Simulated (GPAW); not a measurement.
Input of a GPAW 26.7.0 run:

The input run.py:

```python
from ase import Atoms
from ase.dft.bandgap import bandgap
from ase.io import write
from ase.units import Bohr, GPa
from gpaw import GPAW, PW
from gpaw.elf import elf_from_dft_calculation

atoms = Atoms(['V', 'V', 'Cl', 'Cl', 'O', 'O'],
              cell=[[3.3, 0.0, 0.0],
                    [0.0, 3.78, 0.0],
                    [0.0, 0.0, 7.91]],
              scaled_positions=[[0.5, 0.0, 0.8852],
                                [0.0, 0.5, 0.1148],
                                [0.0, 0.0, 0.6721],
                                [0.5, 0.5, 0.3279],
                                [0.0, 0.0, 0.0458],
                                [0.5, 0.5, 0.9542]],
              pbc=True)
atoms.set_initial_magnetic_moments([2.0, 2.0, 0.0, 0.0, 0.0, 0.0])

calc = GPAW(mode=PW(800),
            xc='PBE',
            kpts={'size': (8, 7, 4), 'gamma': True},
            occupations={'name': 'fermi-dirac', 'width': 0.05},
            nbands=46,
            convergence={'density': 1e-05, 'energy': 1e-05},
            maxiter=150,
            txt='gpaw.txt')
atoms.calc = calc
energy = atoms.get_potential_energy()
forces = atoms.get_forces()
stress = atoms.get_stress()
calc.write('gs.gpw')
write('result.traj', atoms)
print(f'Energy: {energy:.6f} eV')
print('Forces (eV/A):')
print(forces.round(4))
print('Stress (GPa):', (stress / GPa).round(3))
print('Moments:', calc.get_magnetic_moments().round(3))
print('Fermi level:', round(calc.get_fermi_level(), 4), 'eV')
print(f'Gap: {bandgap(calc)[0]:.4f} eV, direct: {bandgap(calc, direct=True)[0]:.4f} eV')

# fields on the real-space grid
write('density.cube', atoms, data=calc.get_pseudo_density() * Bohr**3)
write('potential.cube', atoms, data=calc.get_electrostatic_potential())
write('spin.cube', atoms, data=(calc.get_pseudo_density(spin=0) - calc.get_pseudo_density(spin=1)) * Bohr**3)
write('elf.cube', atoms, data=elf_from_dft_calculation(calc).data)
```

Potentials or basis: GPAW PAW data sets (gpaw-data 1.2.1), pw.

Launch:

```console
$ OMP_NUM_THREADS=1 python run.py
```

Task: Predict the largest force.

Result: 0.204 eV/Å.

Task: What does it give for the site moments?

Result: V +1.82; Cl -0.01; O -0.02 μB.

Forces on the atoms (eV/Å):
```
V    0.000  0.000 -0.083
V    0.000  0.000  0.083
Cl   0.000  0.000 -0.058
Cl   0.000  0.000  0.058
O    0.000  0.000  0.204
O    0.000  0.000 -0.204
```

Caveat: semilocal functionals often make such compounds metallic where correlation or magnetic order opens a gap, which also shifts bond lengths.

Timing: the PBE single point behind this (6 atoms in its input) took 13 min of wall time on one thread of Arm Neoverse V2. The host was shared with other jobs, which can slow a run.
